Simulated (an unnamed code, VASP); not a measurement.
**Two plane-wave programs on LiH2N**

Contents of INCAR:

```
ALGO = Normal
EDIFF = 1E-6
ENCUT = 520
GGA = PS
ISIF = 2
ISMEAR = 0
LASPH = T
LCHARG = F
LREAL = F
LWAVE = F
NBANDS = 20
NELM = 60
PREC = Accurate
SIGMA = 0.01
```

KPOINTS

```
k-points
0
Gamma
  5 5 3
```

File POSCAR:

```
LiH2N
1.0
    1.7631310000     -3.5747600000      0.0000000000
    1.7631310000      3.5747600000      0.0000000000
   -1.5399340000      0.0000000000      5.4231440000
Li H N
2 4 2
Direct
    0.3169910000      0.9381920000      0.1428730000
    0.9381920000      0.3169910000      0.6428730000
    0.6911620000      0.6600190000      0.3214690000
    0.6600190000      0.6911620000      0.8214690000
    0.7882020000      0.1237380000      0.9905540000
    0.1237380000      0.7882020000      0.4905540000
    0.5560020000      0.8721940000      0.8393830000
    0.8721940000      0.5560020000      0.3393830000
```

Input for the unnamed code:

```yaml
crystal:
  lattice:
    - [1.763131, -3.57476, 0.0]
    - [1.763131, 3.57476, 0.0]
    - [-1.539934, 0.0, 5.423144]
  atoms:
    - { symbol: Li, position: [0.316991, 0.938192, 0.142873] }
    - { symbol: Li, position: [0.938192, 0.316991, 0.642873] }
    - { symbol: H, position: [0.691162, 0.660019, 0.321469] }
    - { symbol: H, position: [0.660019, 0.691162, 0.821469] }
    - { symbol: H, position: [0.788202, 0.123738, 0.990554] }
    - { symbol: H, position: [0.123738, 0.788202, 0.490554] }
    - { symbol: "N", position: [0.556002, 0.872194, 0.839383] }
    - { symbol: "N", position: [0.872194, 0.556002, 0.339383] }
basis:
  ecutwfc: 510.0
kpoints:
  mp_grid:
    grid: [5, 5, 3]
  band_path:
    path:
      - [0.0, 0.0, 0.0]
      - [-0.5, 0.5, 0.0]
      - [-0.5, 0.5, -0.5]
      - [0.0, 0.0, -0.5]
      - [0.0, 0.0, 0.0]
    npoints: 8
hamiltonian:
  xc: pbesol
scf:
  n_extra_bands: 10
  occupations:
    method: fixed
```

The cell comes from a database or a generator and needn't be the stable form of this composition.

Alike in both runs: task single point; functional PBEsol; k mesh 5 × 5 × 3; no spin polarisation.

|  | VASP | unnamed code |
| --- | --- | --- |
| version | VASP 6.6.1 | unnamed code |
| potentials or method | VASP PAW PBE potentials, release 64 (Li_sv, H, N) | plane waves, PAW |
| plane-wave cutoff (eV) | 520 | 510 |
| occupations | gaussian, width 0.01 eV | fixed |
| valence electrons in the cell | 20 | 20 |

|  | VASP | unnamed code | unnamed code less VASP |
| --- | --- | --- | --- |
| gap on the k mesh at the Fermi level (eV) | 2.67 | 2.67 | -0.001 |
